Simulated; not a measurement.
# Magnetocrystalline anisotropy of MnRh

Computed with an electronic-structure code, DFT PBE, scalar-relativistic, plane waves, PAW.

```yaml
crystal:
  lattice:
    - [2.77893, 0.00000, 0.00000]
    - [0.00000, 2.77893, 0.00000]
    - [0.00000, 0.00000, 3.56000]
  atoms:
    - { symbol: Mn, position: [0.00000, 0.00000, 0.00000] }
    - { symbol: Rh, position: [0.50000, 0.50000, 0.50000] }
```

The plane-wave cutoff is 420 eV and the Γ-centred k-mesh is 16×16×12. The occupation rule is Fermi–Dirac smearing, 0.05 eV, the list of starting moments (μB, in atom order) is 4 0 and the check for lower electronic states after the SCF is on.

The collinear run ends with site moments (μB) Mn +3.24, Rh +0.10. Spin–orbit coupling is added by second variation and the force theorem on a 18×18×14 mesh; directions are Cartesian, energies count from the first, and the spread is the standard deviation over meshes with a half or a third of the points along each axis, so the figures are rough.

| direction | energy (meV/cell) | spread (meV/cell) | orbital moment Mn1 (μB) |
| --- | --- | --- | --- |
| (0.00, 0.00, 1.00) | 0.000 | 0.00 | 0.033 |
| (1.00, 0.00, 0.00) | -0.117 | 0.11 | 0.036 |
| (0.71, 0.71, 0.00) | -0.114 | 0.11 | 0.036 |
| (0.71, 0.00, 0.71) | -0.056 | 0.07 | 0.035 |

Cost: 1 run of about 2.1 core-minutes, on Arm Neoverse V2 (shared hosts).